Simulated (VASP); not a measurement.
# AlAs (F-43m) in VASP: a series of runs

One crystal, AlAs, is run at these levels: PBE; tasks: dielectric tensor.

All numbers are computed with VASP 6.6.1; they aren't measurements. Logs are shortened: lines on timing, memory, paths and dates and some standing lists are left out, and cuts for length are marked.

## 1. The crystal as given

Symmetry: F-43m, No. 216, cubic system. The conventional cell has a = 5.661 Å, b = 5.661 Å, c = 5.661 Å, α = 90.00°, β = 90.00°, γ = 90.00°. As (site symmetry -43m) is surrounded by 4 Al at 2.45 Å. Around Al (site symmetry -43m) lie 4 As at 2.45 Å.

## 2. Dielectric tensor, PBE

Contents of INCAR:

```
SYSTEM = AlAs
PREC = Accurate
ENCUT = 250
EDIFF = 1E-8
ISMEAR = 0
SIGMA = 0.01
LREAL = .False.
LASPH = .True.
NELM = 100
ALGO = Normal
ISIF = 2
LWAVE = .False.
LCHARG = .False.
GGA = PE
LEPSILON = .True.
```

Contents of KPOINTS:

```
Automatic mesh
0
Gamma
  8 8 8
  0 0 0
```

Contents of POSCAR:

```
AlAs
1.0
    0.0000000000      2.8304000000      2.8304000000
    2.8304000000      0.0000000000      2.8304000000
    2.8304000000      2.8304000000      0.0000000000
As Al
1 1
Direct
    0.7500000000      0.7500000000      0.7500000000
    0.0000000000      0.0000000000      0.0000000000
```

Potentials or basis: VASP PAW PBE potentials, release 64 (As, Al).

On the command line:

```
$ cat potpaw_PBE.64/As/POTCAR potpaw_PBE.64/Al/POTCAR > POTCAR
$ mpirun -np 1 vasp_std > vasp.out
```

OUTCAR:

```text
SYSTEM = AlAs
   PREC = Accurate
   ENCUT = 250
   EDIFF = 1E-8
   ISMEAR = 0
   LREAL = .False.
   LASPH = .True.
   NELM = 100
   ISIF = 2
   GGA = PE
   LEPSILON = .True.

 Found     29 irreducible k-points:

 Following reciprocal coordinates:
            Coordinates               Weight
  0.000000  0.000000  0.000000      1.000000
  0.125000  0.000000  0.000000      8.000000
  0.250000  0.000000  0.000000      8.000000
  0.375000  0.000000  0.000000      8.000000
  0.500000  0.000000  0.000000      4.000000
  0.125000  0.125000  0.000000      6.000000
   k-points           NKPTS =     29   k-points in BZ     NKDIM =     29   number of bands    NBANDS=      8
   number of dos      NEDOS =    301   number of ions     NIONS =      2
   total plane-waves  NPLWV =  13824
   dimension x,y,z NGX =    24 NGY =   24 NGZ =   24
   dimension x,y,z NGXF=    48 NGYF=   48 NGZF=   48
   ions per type =               1   1
   NGX,Y,Z   is equivalent  to a cutoff of   9.97,  9.97,  9.97 a.u.
   NGXF,Y,Z  is equivalent  to a cutoff of  19.94, 19.94, 19.94 a.u.
 SYSTEM =  AlAs
   PREC   = accura    normal or accurate (medium, high low for compatibility)
   ISTART =      0    job   : 0-new  1-cont  2-samecut
   ICHARG =      2    charge: 1-file 2-atom 10-const
   ISPIN  =      1    spin polarized calculation?
   LNONCOLLINEAR =      F non collinear calculations
   LSORBIT =      F    spin-orbit coupling
   LASPH  =      T    aspherical Exc in radial PAW
   ENCUT  =  250.0 eV  18.37 Ry    4.29 a.u.   5.16  5.16  5.16*2*pi/ulx,y,z
   NELM   =    100;   NELMIN=  2; NELMDL= -5     # of ELM steps
   EDIFF  = 0.1E-07   stopping-criterion for ELM
   LREAL  =      F    real-space projection
   EDIFFG = 0.1E-06   stopping-criterion for IOM
   NSW    =      0    number of steps for IOM
   IBRION =     -1    ionic relax: 0-MD 1-quasi-New 2-CG
   NFREE  =      0    steps in history (QN), initial steepest desc. (CG)
   ISIF   =      2    stress and relaxation
   ISYM   =      2    0-nonsym 1-usesym 2-fastsym
   POTIM  = 0.5000    time-step for ionic-motion
   TEBEG  =    0.0;   TEEND  =   0.0 temperature during run
   PSTRESS=    0.0 pullay stress
   NELECT =       8.0000    total number of electrons
   NUPDOWN=      -1.0000    fix difference up-down
   EMIN   =  10.00;   EMAX   =-10.00  energy-range for DOS
   EFERMI =   0.00;   METHOD = LEGACY
   ISMEAR =     0;   SIGMA  =   0.01  broadening in eV -4-tet -1-fermi 0-gaus
   EFERMI_NEDOS =   21; number of points for ismear=-14 and -15
   IALGO  =     38    algorithm
   IMIX   =      4    mixing-type and parameters
     AMIX     =   0.40;   BMIX     =  1.00
     AMIX_MAG =   1.60;   BMIX_MAG =  1.00
  volume/ion in A,a.u.               =      22.67       153.02
  Fermi-wavevector in a.u.,A,eV,Ry     =   0.918150  1.735052 11.469706  0.843000
  Thomas-Fermi vector in A             =   2.043199
   LORBIT       =      0    0 simple, 1 ext, 2 COOP (PROOUT), +10 PAW based schemes
   GGA     = PE    functional components
   LHFCALC =     F    Hartree Fock is set to
   AEXX    =    0.0000 exact exchange contribution
   IVDW    =     0    specifies the selected vdW correction
   LEPSILON=     T    determine dielectric tensor
   LRPA    =     F    only Hartree local field effects (RPA)
 non-spin polarized calculation
 Gauss-broadening in eV      SIGMA  =   0.01
  energy-cutoff  :      250.00
  volume of cell :       45.35
 maximum number of plane-waves:       416
 NGX is ok and might be reduce to    24
   NGX = 11   NGY = 11   NGZ = 11

--------------------------------------- Ionic step        1  -------------------------------------------

 number of electron       8.0000001 magnetization

 E-fermi :   3.9669     XC(G=0):  -9.0417

 val. band max:        3.8947126566   @ k =   0.0000   0.0000   0.0000
 cond. band min:       5.3279606901   @ k =   0.5000   0.5000   0.0000
 fundamental gap:      1.4332480335
 Fermi energy:         3.9668537312

 k-point     1 :       0.0000    0.0000    0.0000
  band No.  band energies     occupation
      1      -7.9746      2.00000
      2       3.8947      2.00000
      3       3.8947      2.00000
      4       3.8947      2.00000
      5       5.9521      0.00000
      6       8.1785      0.00000
      7       8.1785      0.00000
      8       8.1785      0.00000

 k-point     2 :       0.1250    0.0000    0.0000
  band No.  band energies     occupation
      1      -7.8215      2.00000
      2       2.4671      2.00000
      3       3.7334      2.00000
      4       3.7334      2.00000
      5       6.6930      0.00000
      6       8.4616      0.00000
      7       8.4616      0.00000
      8       8.5909      0.00000

 k-point     3 :       0.2500    0.0000    0.0000
  band No.  band energies     occupation
      1      -7.3968      2.00000
      2       0.5063      2.00000
      3       3.4142      2.00000
      4       3.4142      2.00000
      5       6.5101      0.00000
      6       8.8050      0.00000
      7       8.8050      0.00000
      8      10.3500      0.00000

 k-point     4 :       0.3750    0.0000    0.0000
  band No.  band energies     occupation
      1      -6.8471      2.00000
      2      -1.0446      2.00000
      3       3.1596      2.00000
      4       3.1596      2.00000
      5       6.1659      0.00000
      6       8.6921      0.00000
      7       8.6921      0.00000
      8      11.6104      0.00000

 k-point     5 :       0.5000    0.0000    0.0000
  band No.  band energies     occupation
      1      -6.5531      2.00000
      2      -1.6813      2.00000
      3       3.0669      2.00000
      4       3.0669      2.00000
      5       6.0363      0.00000
      6       8.5757      0.00000
      7       8.5757      0.00000
      8      11.6457      0.00000

 k-point     6 :       0.1250    0.1250    0.0000
  band No.  band energies     occupation
      1      -7.7701      2.00000
      2       2.5154      2.00000
      3       3.3947      2.00000
      4       3.3947      2.00000
      5       7.3648      0.00000
      6       7.5373      0.00000
      7       8.9903      0.00000
      8       8.9903      0.00000

 [... further k-points ...]

  FORCE on cell =-STRESS in cart. coord.  units (eV):
  Direction    XX          YY          ZZ          XY          YZ          ZX
  --------------------------------------------------------------------------------------
  -------------------------------------------------------------------------------------
  Total        0.7695562      0.7695562      0.7695562     -0.0000000     -0.0000000      0.0000000
  in kB       27.1880130     27.1880130     27.1880130     -0.0000000     -0.0000000      0.0000000
  external PRESSURE =      27.1880130 kB  Pullay stress =       0.0000000 kB

 VOLUME and BASIS-vectors are now :
 -----------------------------------------------------------------------------
  energy-cutoff  :      250.00
  volume of cell :       45.35
      direct lattice vectors                 reciprocal lattice vectors
     0.000000000  2.830400000  2.830400000    -0.176653477  0.176653477  0.176653477
     2.830400000  0.000000000  2.830400000     0.176653477 -0.176653477  0.176653477
     2.830400000  2.830400000  0.000000000     0.176653477  0.176653477 -0.176653477

 POSITION                                       TOTAL-FORCE (eV/Angst)
 -----------------------------------------------------------------------------------
      4.24560      4.24560      4.24560        -0.000000     -0.000000     -0.000000
      0.00000      0.00000      0.00000         0.000000      0.000000      0.000000
 -----------------------------------------------------------------------------------
    total drift:                                0.000002      0.000002      0.000002

  FREE ENERGIE OF THE ION-ELECTRON SYSTEM (eV)
  ---------------------------------------------------
  free  energy   TOTEN  =        -9.3648330150 eV

  energy  without entropy=       -9.3648330150  energy(sigma->0) =       -9.36483301

 HEAD OF MICROSCOPIC STATIC DIELECTRIC TENSOR (INDEPENDENT PARTICLE, excluding Hartree and local field effects)
 ------------------------------------------------------
          10.334480    -0.000000     0.000000
          -0.000000    10.334480    -0.000000
           0.000000    -0.000000    10.334480
 ------------------------------------------------------

 Free energy of the ion-electron system (eV)
  ---------------------------------------------------
  ---------------------------------------------------
  free energy    TOTEN  =        -1.21299652 eV

  energy without entropy =       -1.21299652

------------------------ aborting loop because EDIFF is reached ----------------------------------------

--------------------------------------- Ionic step        2  -------------------------------------------

------------------------ aborting loop because EDIFF is reached ----------------------------------------

--------------------------------------- Ionic step        3  -------------------------------------------

 Free energy of the ion-electron system (eV)
  ---------------------------------------------------
  ---------------------------------------------------
  free energy    TOTEN  =        -1.21299698 eV

  energy without entropy =       -1.21299698

------------------------ aborting loop because EDIFF is reached ----------------------------------------

 PIEZOELECTRIC TENSOR FIELD DIRECTION 3  (e Angst)
 -----------------------------------------------------------------------------
    -0.00054  1.88375  0.00000           (  0.00000 -0.04721  0.00000)
     1.88375 -0.00054  0.00000           ( -0.04721  0.00000  0.00000)
     0.00000  0.00000 -0.00047           (  0.00000  0.00000  0.00000)

 PIEZOELECTRIC TENSOR FIELD DIRECTION 3  (C/m^2)
 -----------------------------------------------------------------------------
    -0.00019  0.66552  0.00000
     0.66552 -0.00019  0.00000
     0.00000  0.00000 -0.00017

 MACROSCOPIC STATIC DIELECTRIC TENSOR (including local field effects in DFT)
 ------------------------------------------------------
           9.780680    -0.000000    -0.000000
           0.000000     9.780680     0.000000
          -0.000000     0.000000     9.780680
 ------------------------------------------------------

 PIEZOELECTRIC TENSOR (including local field effects)  for field in x, y, z        (e  Angst)
          XX          YY          ZZ          XY          YZ          ZX
  --------------------------------------------------------------------------------
  x    -0.00000     0.00000     0.00000     0.00000     1.88860    -0.00000
  y    -0.00000     0.00000    -0.00000    -0.00000     0.00000     1.88860
  z     0.00000     0.00000     0.00000     1.88860    -0.00000    -0.00000

 PIEZOELECTRIC TENSOR (including local field effects)  for field in x, y, z        (C/m^2)
          XX          YY          ZZ          XY          YZ          ZX
  --------------------------------------------------------------------------------
  x    -0.00000     0.00000     0.00000     0.00000     0.66723    -0.00000
  y    -0.00000     0.00000    -0.00000    -0.00000     0.00000     0.66723
  z     0.00000     0.00000     0.00000     0.66723    -0.00000    -0.00000

 BORN EFFECTIVE CHARGES (including local field effects) (in |e|, cummulative output)
 ---------------------------------------------------------------------------------
 ion    1
    1    -2.14775     0.00000     0.00000
    2     0.00000    -2.14775     0.00000
    3     0.00000     0.00000    -2.14775
 ion    2
    1     2.14775     0.00000     0.00000
    2     0.00000     2.14775     0.00000
    3     0.00000     0.00000     2.14775
```

Run time: 37 s. Hardware: 1 thread of Intel Xeon Platinum 8488C (Sapphire Rapids), shared host; peak memory 0.15 GiB.

The run converged, but some of its settings lie outside the range that counts as converged, so its numbers aren't taken as properties of the crystal.

What came out:

| Quantity | Value |
| --- | --- |
| Band gap on the k mesh | 1.43 eV, indirect (least direct gap 2.06 eV) |
| Electronic dielectric tensor (diagonal) | 9.78 |
| Born charges (mean of the diagonal) | As -2.15; Al +2.15 e |

Caveat: the cutoff is under 1.25 times the usual one of these potentials, so pressure, stress and relaxed cells hold a basis-set (Pulay) error.

## 3. Dielectric tensor, PBE

Changes to INCAR since step 2:

```diff
@@ -2,3 +2,3 @@
 PREC = Accurate
-ENCUT = 250
+ENCUT = 300
 EDIFF = 1E-8
```

KPOINTS is that of step 2.

POSCAR is that of step 2.

Potentials or basis: VASP PAW PBE potentials, release 64 (As, Al).

On the command line:

```
$ cat potpaw_PBE.64/As/POTCAR potpaw_PBE.64/Al/POTCAR > POTCAR
$ mpirun -np 1 vasp_std > vasp.out
```

OUTCAR:

```text
SYSTEM = AlAs
   PREC = Accurate
   ENCUT = 300
   EDIFF = 1E-8
   ISMEAR = 0
   LREAL = .False.
   LASPH = .True.
   NELM = 100
   ISIF = 2
   GGA = PE
   LEPSILON = .True.

 Found     29 irreducible k-points:

 Following reciprocal coordinates:
            Coordinates               Weight
  0.000000  0.000000  0.000000      1.000000
  0.125000  0.000000  0.000000      8.000000
  0.250000  0.000000  0.000000      8.000000
  0.375000  0.000000  0.000000      8.000000
  0.500000  0.000000  0.000000      4.000000
  0.125000  0.125000  0.000000      6.000000
   k-points           NKPTS =     29   k-points in BZ     NKDIM =     29   number of bands    NBANDS=      8
   number of dos      NEDOS =    301   number of ions     NIONS =      2
   total plane-waves  NPLWV =  13824
   dimension x,y,z NGX =    24 NGY =   24 NGZ =   24
   dimension x,y,z NGXF=    48 NGYF=   48 NGZF=   48
   ions per type =               1   1
   NGX,Y,Z   is equivalent  to a cutoff of   9.97,  9.97,  9.97 a.u.
   NGXF,Y,Z  is equivalent  to a cutoff of  19.94, 19.94, 19.94 a.u.
 SYSTEM =  AlAs
   PREC   = accura    normal or accurate (medium, high low for compatibility)
   ISTART =      0    job   : 0-new  1-cont  2-samecut
   ICHARG =      2    charge: 1-file 2-atom 10-const
[... 178 lines left out ...]
  ---------------------------------------------------
  free energy    TOTEN  =        -1.21261649 eV

  energy without entropy =       -1.21261649

------------------------ aborting loop because EDIFF is reached ----------------------------------------

 PIEZOELECTRIC TENSOR FIELD DIRECTION 3  (e Angst)
 -----------------------------------------------------------------------------
    -0.00054  1.88594  0.00000           (  0.00000 -0.04663  0.00000)
     1.88594 -0.00054  0.00000           ( -0.04663  0.00000  0.00000)
     0.00000  0.00000 -0.00047           (  0.00000  0.00000  0.00000)

 PIEZOELECTRIC TENSOR FIELD DIRECTION 3  (C/m^2)
 -----------------------------------------------------------------------------
    -0.00019  0.66629  0.00000
     0.66629 -0.00019  0.00000
     0.00000  0.00000 -0.00017

 MACROSCOPIC STATIC DIELECTRIC TENSOR (including local field effects in DFT)
 ------------------------------------------------------
           9.777428    -0.000000     0.000000
          -0.000000     9.777428     0.000000
          -0.000000     0.000000     9.777428
 ------------------------------------------------------

 PIEZOELECTRIC TENSOR (including local field effects)  for field in x, y, z        (e  Angst)
          XX          YY          ZZ          XY          YZ          ZX
  --------------------------------------------------------------------------------
  x     0.00000    -0.00000    -0.00000     0.00000     1.89078    -0.00000
  y    -0.00000     0.00000    -0.00000    -0.00000     0.00000     1.89078
  z     0.00000     0.00000     0.00000     1.89078    -0.00000    -0.00000

 PIEZOELECTRIC TENSOR (including local field effects)  for field in x, y, z        (C/m^2)
          XX          YY          ZZ          XY          YZ          ZX
  --------------------------------------------------------------------------------
  x     0.00000    -0.00000    -0.00000     0.00000     0.66800    -0.00000
  y    -0.00000     0.00000    -0.00000    -0.00000     0.00000     0.66800
  z     0.00000     0.00000     0.00000     0.66800    -0.00000    -0.00000

 BORN EFFECTIVE CHARGES (including local field effects) (in |e|, cummulative output)
 ---------------------------------------------------------------------------------
 ion    1
    1    -2.14692     0.00000    -0.00000
    2     0.00000    -2.14692     0.00000
    3    -0.00000     0.00000    -2.14692
 ion    2
    1     2.14692    -0.00000     0.00000
    2    -0.00000     2.14692    -0.00000
    3     0.00000    -0.00000     2.14692
```

stdout:

```text
POSCAR found type information on POSCAR AsAl
 POSCAR found :  2 types and       2 ions
 scaLAPACK will be used
 LDA part: xc-table for (Slater+PW92), standard interpolation
 POSCAR, INCAR and KPOINTS ok, starting setup
 FFT: planning ... GRIDC
 FFT: planning ... GRID_SOFT
 FFT: planning ... GRID
 WAVECAR not read
 entering main loop
 Linear response reoptimize wavefunctions to high precision
 Linear response G [H, r] |phi>, progress :
  Direction:   1
 Linear response G [H, r] |phi>, progress :
  Direction:   2
 Linear response G [H, r] |phi>, progress :
  Direction:   3
 Linear response to external field (no local field effect), progress :
  Direction:   1
 dielectric tensor                  component  1 :    12.458     6.434     1.304
 Linear response to external field (no local field effect), progress :
  Direction:   2
 dielectric tensor                  component  2 :     6.434    12.763    -1.504
 Linear response to external field (no local field effect), progress :
  Direction:   3
 dielectric tensor                  component  3 :     1.307    -1.504     5.773
 Linear response to external field, progress :
  Direction:   1
 dielectric tensor                  component  1 :     9.777     2.870     1.449
 Linear response to external field, progress :
  Direction:   2
 dielectric tensor                  component  2 :     2.762     9.777     1.382
 Linear response to external field, progress :
  Direction:   3
 dielectric tensor                  component  3 :     2.200     2.118     9.777
 Born effective charges drift removed
```

Wall time 39 s (1 thread of Intel Xeon Platinum 8488C (Sapphire Rapids), shared host); peak memory 0.16 GiB.

These settings aren't checked as converged: the numbers below hold their error.

What came out:

```
Band gap on the k mesh                  : 1.43 eV, indirect (least direct gap 2.06 eV)
Electronic dielectric tensor (diagonal) : 9.78
Born charges (mean of the diagonal)     : As -2.15; Al +2.15 e
```

## 4. For comparison

An earlier run on the cell as given: functional PBE; potentials or basis VASP PAW PBE potentials, release 64 (As, Al); cutoff 520 eV; k mesh 8 × 8 × 8; occupations fermi-dirac, width 0.05 eV; no spin polarisation.

- Pressure: 2.8 GPa
- Band gap on the k mesh: 1.43 eV, indirect (least direct gap 2.06 eV)
